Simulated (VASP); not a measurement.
HgS, 2 atoms in the cell. The structure is cubic, space group F-43m (No. 216). The conventional cell has a = 5.852 Å, b = 5.852 Å, c = 5.852 Å, α = 90.00°, β = 90.00°, γ = 90.00°. Hg (site symmetry -43m) is surrounded by 4 S at 2.53 Å. Around S (site symmetry -43m) lie 4 Hg at 2.53 Å. Measurements of this composition are mostly on another form, of space group No. 152.

```yaml
Program: VASP 6.6.1
Task: relaxation of cell and atoms
Functional: PBE
Dispersion: D3
Potentials_or_basis: VASP PAW PBE potentials, release 64 (Hg, S)
Cutoff: 600 eV
k_mesh: 8 × 8 × 8
Occupations: fermi-dirac, width 0.05 eV
Spin: no spin polarisation
Further_INCAR_settings: ALGO = Normal; EDIFF = 1e-06; IBRION = 2; EDIFFG = -0.01; NSW = 40; ISIF = 3
```

Potentials or basis: VASP PAW PBE potentials, release 64 (Hg, S).

Command:

```sh
$ cat potpaw_PBE.64/Hg/POTCAR potpaw_PBE.64/S/POTCAR > POTCAR
$ mpirun -np 1 vasp_std > vasp.out
```

Hardware: 1 thread of Intel(R) Xeon(R) Platinum 8488C (Sapphire Rapids), on a shared host.

**Question.** Estimate the wall time of this run.

**Answer.** It took 44 s on 1 thread of Intel(R) Xeon(R) Platinum 8488C (Sapphire Rapids) (shared host), peak memory 0.23 GiB. Counts: scf iterations 32, k points 29, ion steps 4.
